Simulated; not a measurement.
**SnS: stress in a strained cell**

Aim: deform SnS (zz strain of +1 %) and compute stress, forces and field gradients with LAPW, PAW and all-electron datasets made for the crystal.

Computed with an electronic-structure code (DFT PBE, scalar-relativistic, unless a step's input says otherwise).

### 1 The system as given

The structure is cubic, space group Fm-3m (No. 225). Conventional cell: a = 5.800 Å, b = 5.800 Å, c = 5.800 Å, α = 90.00°, β = 90.00°, γ = 90.00°. Sn (site symmetry m-3m) has 6 S at 2.90 Å as nearest neighbours. S (site symmetry m-3m) has 6 Sn at 2.90 Å as nearest neighbours.

As a file:

```
Sn S
1.0
     0.00000    2.90000    2.90000
     2.90000    0.00000    2.90000
     2.90000    2.90000    0.00000
Sn S
1 1
Direct
  0.50000 0.50000 0.50000
  0.00000 0.00000 0.00000
```

Atoms are numbered in the order of the input: Sn1, S2.

### 2 The deformed structure

Space group Fm-3m before, I4/mmm after.

### 3 Full-potential LAPW

The input, input.yaml:

```yaml
crystal:
  lattice:
    - [0.0, 2.9, 2.929]
    - [2.9, 0.0, 2.929]
    - [2.9, 2.9, 0.0]
  atoms:
    - { symbol: Sn, position: [0.5, 0.5, 0.5] }
    - { symbol: S, position: [0.0, 0.0, 0.0] }
kpoints:
  mp_grid: { grid: [9, 9, 9] }
  band_path:
    path:
      - [0.0, 0.0, 0.0]
      - [0.0, 0.5, 0.5]
      - [0.25, 0.75, 0.5]
      - [0.0, 0.5, 0.0]
      - [0.0, 0.0, 0.0]
      - [0.5, 0.5, 0.0]
      - [0.3725370062, 0.6274629938, 0.0]
      - [-0.3725370062, 0.3725370062, 0.0]
      - [0.0, 0.0, 0.0]
    npoints: 5
scf:
  occupations: { method: fermi_dirac, width: 0.03 }
hamiltonian:
  xc: pbe
  pseudopotentials: { kind: all_electron, lapw: { basis_error: 0.0005 } }
output:
  forces: true
  stress: true
  eigenvalues: true
```

The run is started by

```
$ dft run input.yaml --threads 1 --pin off --max-ram 3072MiB --backend cpu --events-out ev --progress --plain --runs-dir out
```

Log (excerpt; [...] marks lines left out):

```text
LAPW: plane waves up to 7.173 Å⁻¹, error target 5.0e-4 eV per atom; small_component_spin mean_spin; S in spheres of 1.294 Å, 14 of its electrons in bands, Dirac shells []; Sn in spheres of 1.606 Å, 22 of its electrons in bands, Dirac shells []
[...]
Pseudopotentials: kind: all_electron
Pseudopotential: Sn, LAPW, valence charge 22, Koelling and Harmon's equation, gaussian nucleus
Pseudopotential: S, LAPW, valence charge 14, Koelling and Harmon's equation, gaussian nucleus
Functional definition: PBE
[...]
Crystal: 2 atoms, lattice volume = 49.266 Å³
Basis set: ecut = 196.04724008311157 eV, 315 PW (Γ), exchange–correlation at level 2
Bands: 22, of which v1, the nominal top of the filled ones, is band 18 counted from 1 (17 counted from 0)
Symmetry: 16 space group operations
Space group: I4/mmm (ITA 139), of the structure as read, at distance tolerance 3.7e-5 Å
k-points: 75 of 729
[...]
SCF iter   1: F=—  HF=-178953.274053 eV  |F-HF|=—  |Δ(HF+E_count)|=         —  Δρ=3.07e-2  dr2=1.02e0  ethr=2.82e-3  ⟨swp⟩=2.0  Hψ=10825  notcnv=0
[...]
the basis was enlarged: its passes take 54.1 KiB over the memory plan, 1 of 1 planned eigensolver slots
[...]
SCF iter   7: F=-178952.931522 eV  HF=-178952.931522 eV  |F-HF|=3.00e-8  |Δ(HF+E_count)|=   7.17e-8  Δρ=4.90e-6  dr2=1.15e-8  ethr=4.10e-9  ⟨swp⟩=2.1  Hψ=4956  notcnv=0
[...]
NSCF: frozen V_eff on 41 k-points
SCF converged after 7 iterations
Free energy (F): -178952.931522 eV
[...]
E sigma→0 (E₀):  -178952.931522 eV
Entropy (-TS):   -0.000000 eV (-0.000 meV/atom)
Fermi energy:    10.749629 eV
[...]
--- Forces (eV/Å), atoms counted from 1 ---
  atom   1  Sn    -0.00000000    -0.00000000     0.00000000
  atom   2  S      0.00000000     0.00000000    -0.00000000
[...]
--- Stress (GPa, compression-positive) ---
        1.249431       0.000000      -0.000000
        0.000000       1.249431      -0.000000
       -0.000000      -0.000000       0.062113
  P = ⅓ Tr σ = 0.8537 GPa (8.537 kbar)
--- Band table (eV; the first three rows and the last of 75) ---
  k-point 0: bands = ["-195.2905", "-140.0703", "-140.0703", "-140.0703", "-119.1450", "-74.9356", "-74.9310", "-74.9310", "-11.1644", "-11.1644", "-11.1622", "-11.1568", "-11.1525", "-3.4475", "5.6404", "7.9003", "7.9003", "7.9875", "15.1202", "15.3511", "15.3511", "16.3913"]
[...]
```

It took 23 s on 1 thread of AMD EPYC 7R43 (Zen 3), shared host; peak memory 0.41 GiB.

In short: pressure 0.85 GPa; gap 0.37 eV, indirect from N to S–S0.

### 4 PAW on the default files

The input, input.yaml:

```yaml
crystal:
  lattice:
    - [0.0, 2.9, 2.929]
    - [2.9, 0.0, 2.929]
    - [2.9, 2.9, 0.0]
  atoms:
    - { symbol: Sn, position: [0.5, 0.5, 0.5] }
    - { symbol: S, position: [0.0, 0.0, 0.0] }
kpoints:
  mp_grid: { grid: [9, 9, 9] }
scf:
  occupations: { method: fermi_dirac, width: 0.03 }
hamiltonian:
  xc: pbe
  pseudopotentials: { kind: paw }
output:
  forces: true
  stress: true
  eigenvalues: true
  efg: { contact_densities: true }
```

The run is started by

```
$ dft run input.yaml --threads 1 --pin off --max-ram 3072MiB --backend cpu --events-out ev --progress --plain --runs-dir out
```

Log (excerpt; [...] marks lines left out):

```text
Sn: output.efg is read without spin–orbit coupling, which moves field gradients at and beside such atoms by some per cent and up to a factor of two; PAW files take it under magnetization.noncollinear and magnetization.spin_orbit
[...]
Pseudopotentials: kind: paw
Pseudopotential: Sn, paw, valence charge 14, recommended cutoff 420 eV (normal)
Pseudopotential: S, paw, valence charge 6, recommended cutoff 420 eV (normal)
Functional definition: PBE
[...]
Crystal: 2 atoms, lattice volume = 49.266 Å³
Basis set: ecut = 420 eV, 941 PW (Γ), exchange–correlation on 60×60×60 points (8 copies of the dense FFT grid, shifted against one another)
Bands: 14, of which v1, the nominal top of the filled ones, is band 10 counted from 1 (9 counted from 0)
Symmetry: 16 space group operations
Space group: I4/mmm (ITA 139), of the structure as read, at distance tolerance 3.7e-5 Å
k-points: 75 of 729
[...]
--- Forces (eV/Å), atoms counted from 1 ---
  atom   1  Sn     0.00000000     0.00000000     0.00000000
  atom   2  S      0.00000000     0.00000000     0.00000000
[...]
--- Stress (GPa, compression-positive) ---
        1.248157       0.000000      -0.000000
        0.000000       1.248157      -0.000000
       -0.000000      -0.000000       0.060033
  P = ⅓ Tr σ = 0.8521 GPa (8.521 kbar)
--- PAW observables at the nuclei: V_zz in 10²¹ V/m², potentials from the cell's mean, atoms counted from 1 ---
  atom   1  Sn V_zz =    +1.366224   η = 0.0000   by run symmetry: allowed
            electrostatic potential = -8171.132294 V   contact ρ = 1236494.873633 e/Å³
  atom   2  S  V_zz =    +0.061935   η = 0.0000   by run symmetry: allowed
            electrostatic potential = -1635.060072 V   contact ρ = 19771.774751 e/Å³
--- Band table (eV; the first three rows and the last of 75) ---
  k-point 0: bands = ["-13.1212", "-13.1212", "-13.1186", "-13.1137", "-13.1088", "-5.4083", "3.6794", "5.9399", "5.9399", "6.0271", "13.1593", "13.3904", "13.3904", "14.4309"]
[...]
```

It took 5.7 s on 1 thread of AMD EPYC 7R43 (Zen 3), shared host; peak memory 0.44 GiB.

This run gives: pressure 0.85 GPa; gap on the k mesh 0.73 eV (an odd mesh misses the zone boundary); Vzz Sn1 1.37 (η = 0.00), S2 0.06 (η = 0.00) (10²¹ V/m²).

### 5 Datasets made for this crystal

input.yaml, as its differences from that of step 4:

```diff
@@ -14,3 +14,3 @@
   xc: pbe
-  pseudopotentials: { kind: paw }
+  pseudopotentials: { kind: all_electron, datasets: crystal }
 output:
```

The run is started by

```
$ dft run input.yaml --threads 1 --pin off --max-ram 3072MiB --backend cpu --events-out ev --progress --plain --runs-dir out
```

Log (excerpt; [...] marks lines left out):

```text
[...]
Sn: output.efg is read without spin–orbit coupling, which moves field gradients at and beside such atoms by some per cent and up to a factor of two; PAW files take it under magnetization.noncollinear and magnetization.spin_orbit
[...]
Pseudopotentials: kind: all_electron
Pseudopotential: Sn, paw, valence charge 14, recommended cutoff 260 eV (normal), Koelling and Harmon's equation, gaussian nucleus
Pseudopotential: S, paw, valence charge 6, recommended cutoff 260 eV (normal), Koelling and Harmon's equation, gaussian nucleus
Functional definition: PBE
[...]
Crystal: 2 atoms, lattice volume = 49.266 Å³
Basis set: ecut = 260 eV, 475 PW (Γ), exchange–correlation on 48×48×48 points (8 copies of the dense FFT grid, shifted against one another)
Bands: 14, of which v1, the nominal top of the filled ones, is band 10 counted from 1 (9 counted from 0)
Symmetry: 16 space group operations
[...]
--- Forces (eV/Å), atoms counted from 1 ---
  atom   1  Sn    -0.00000000    -0.00000000    -0.00000000
  atom   2  S      0.00000000     0.00000000     0.00000000
[...]
--- Stress (GPa, compression-positive) ---
        1.249664       0.000000      -0.000000
        0.000000       1.249664      -0.000000
       -0.000000      -0.000000       0.062145
  P = ⅓ Tr σ = 0.8538 GPa (8.538 kbar)
--- PAW observables at the nuclei: V_zz in 10²¹ V/m², potentials from the cell's mean, atoms counted from 1 ---
  atom   1  Sn V_zz =    +1.397267   η = 0.0000   by run symmetry: allowed
            electrostatic potential = -8171.079070 V   contact ρ = 1236406.934816 e/Å³
  atom   2  S  V_zz =    +0.060832   η = 0.0000   by run symmetry: allowed
            electrostatic potential = -1634.978866 V   contact ρ = 19789.877553 e/Å³
--- Band table (eV; the first three rows and the last of 75) ---
  k-point 0: bands = ["-11.1643", "-11.1643", "-11.1623", "-11.1568", "-11.1526", "-3.4474", "5.6405", "7.9003", "7.9003", "7.9876", "15.1202", "15.3511"]
[...]
```

Wall time 12 s (1 thread of AMD EPYC 7R43 (Zen 3), shared host); peak memory 0.48 GiB.

Read from it: pressure 0.85 GPa; gap on the k mesh 0.73 eV (an odd mesh misses the zone boundary); Vzz Sn1 1.40 (η = 0.00), S2 0.06 (η = 0.00) (10²¹ V/m²).

### 6 Stress and forces compared

Stress (GPa, compression positive):

```
          method    xx    yy    zz    yz    xz    xy
            LAPW  1.25  1.25  0.06  0.00  0.00  0.00
             PAW  1.25  1.25  0.06  0.00  0.00  0.00
crystal datasets  1.25  1.25  0.06  0.00  0.00  0.00
```

```
          method  pressure (GPa)  gap on the k mesh (eV)  Vzz Sn1 (10²¹ V/m²)  Vzz S2 (10²¹ V/m²)  SCF cycles, all passes
            LAPW            0.85                    0.73                    –                   –                       7
             PAW            0.85                    0.73                 1.37                0.06                       6
crystal datasets            0.85                    0.73                 1.40                0.06                       7
```

### 7 Outcome

| quantity | value |
| --- | --- |
| pressure | LAPW 0.85, PAW 0.85, crystal datasets 0.85 GPa |
| largest shear or deviatoric stress (LAPW) | 0.79 GPa |

**Reading.** The largest part of the stress beyond the pressure is 0.79 GPa in size, in the zz component; the atoms are carried along and not relaxed. No run of the undeformed cell stands beside it, so the pressure holds what the given cell had before the change. PAW: stress within 0.01 GPa of LAPW. Crystal datasets: stress within 0.01 GPa of LAPW.
